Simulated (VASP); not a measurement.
HoHg, 2 atoms in the cell. The typed cell holds 2 atoms: a = 3.726 Å, b = 3.620 Å, c = 3.598 Å, α = 92.25°, β = 91.37°, γ = 90.92°.  The cell isn't the ideal one: cell strained at random at fixed volume.

* Program: VASP 6.6.1
* Task: band structure
* Functional: PBE
* Potentials or basis: VASP PAW PBE potentials, release 64 (Hg, Ho_3), 4f in core
* Cutoff: 520 eV
* k mesh: 7 × 7 × 7
* Occupations: gaussian, width 0.1 eV
* Spin: collinear spin, ferromagnetic start
* Starting moments: [0.0, 4.0] μB
* Hubbard terms: Ho f U = 4 eV
* Further INCAR settings: ALGO = Normal; EDIFF = 1.00e-07; NBANDS = 22; ISYM = 0

Potentials or basis: VASP PAW PBE potentials, release 64 (Hg, Ho_3), 4f in core.

Launch:

```sh
$ python run.py
```

Hardware: 1 thread of Intel(R) Xeon(R) Platinum 8488C (Sapphire Rapids), on a shared host.

Q: How long does it take, and how much memory?

A: Wall time 5.9 min on 1 thread of Intel(R) Xeon(R) Platinum 8488C (Sapphire Rapids), with other jobs on the host, peak memory 0.21 GiB. Counts: scf iterations 7, k points 40.
